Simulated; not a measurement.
Before relaxation, 1 HCN a cell, tilted, over a hollow P-In site (InP, F-43m (No. 216), (1 1 1) face):

```xyz
19
Lattice="8.3348 0.0000 0.0000 -4.1674 7.2181 0.0000 0.0000 0.0000 23.5971" Properties=species:S:1:pos:R:3 pbc="T T T"
P     4.1674    0.0000    8.0000
P     2.0837    3.6091    8.0000
P     0.0000    0.0000    8.0000
P    -2.0837    3.6091    8.0000
In   -2.0837    6.0151    8.8507
In    0.0000    2.4060    8.8507
In    2.0837    6.0151    8.8507
In    4.1674    2.4060    8.8507
P     2.0837    6.0151   11.6598
P     4.1674    2.4060   11.6598
P    -2.0837    6.0151   11.6598
P     0.0000    2.4060   11.6598
In    0.0000    4.8121   12.1952
In    2.0837    1.2030   12.1952
In    4.1674    4.8121   12.1952
In    6.2511    1.2030   12.1952
C     0.4587   -0.7055   14.2171
N     0.9603   -1.4768   14.9190
H     0.0000    0.0000   13.5752
```

These are results of DFT PBE+D3(BJ), scalar-relativistic, plane waves, PAW, not measurements. Plane waves to 420 eV, a k mesh through Γ of 2×2×1 on the computed 19-atom cell and Gaussian smearing (0.05 eV); no spin polarisation. The cell repeats along c with a dipole correction in the vacuum.

Atoms 1, 2, 3, 4, 5, 6, 7, 8 (counted from 1) are held. The cell is fixed. Force threshold 0.04 eV/Å.

```csv
step,E − E_final (eV),largest force (eV/Å)
1,0.642,0.937
2,0.379,0.440
3,0.310,0.397
4,0.252,0.187
5,0.218,0.195
6,0.196,0.124
7,0.189,0.843
8,0.178,0.495
9,0.165,0.343
10,0.125,0.337
11,0.070,0.607
12,0.063,1.232
13,0.044,1.519
14,0.026,1.480
15,0.013,0.656
16,0.004,0.143
17,0.002,0.080
18,0.001,0.035
19,0.001,0.065
20,0.000,0.047
21,0.000,0.057
22,0.000,0.045
23,0.000,0.018
```

**Question.** What is the final structure?

**Answer.**
```
CELL_PARAMETERS angstrom
8.33479 0.00000 0.00000
-4.16740 7.21814 0.00000
0.00000 0.00000 23.59713
ATOMIC_POSITIONS crystal
P 0.50000 0.00000 0.33902
P 0.50000 0.50000 0.33902
P 0.00000 0.00000 0.33902
P 0.00000 0.50000 0.33902
In 0.16667 0.83333 0.37507
In 0.16667 0.33333 0.37507
In 0.66667 0.83333 0.37507
In 0.66667 0.33333 0.37507
P 0.63893 0.82076 0.48906
P 0.67099 0.34181 0.49286
P 0.18212 0.82076 0.48907
P 0.17793 0.35564 0.49150
In 0.33386 0.66743 0.55309
In 0.32513 0.16082 0.50209
In 0.84493 0.68954 0.50795
In 0.83588 0.16086 0.50209
C 0.02089 0.04188 0.62927
N 0.94183 0.88454 0.61949
H 0.09480 0.18893 0.63728
```

The end is the local minimum or symmetric point that this start leads to. The slab is only 4.3 Å thick, so the energy isn't converged with thickness.

Cost: 1 run of about 23 core-minutes, on Arm Neoverse V1 (shared hosts).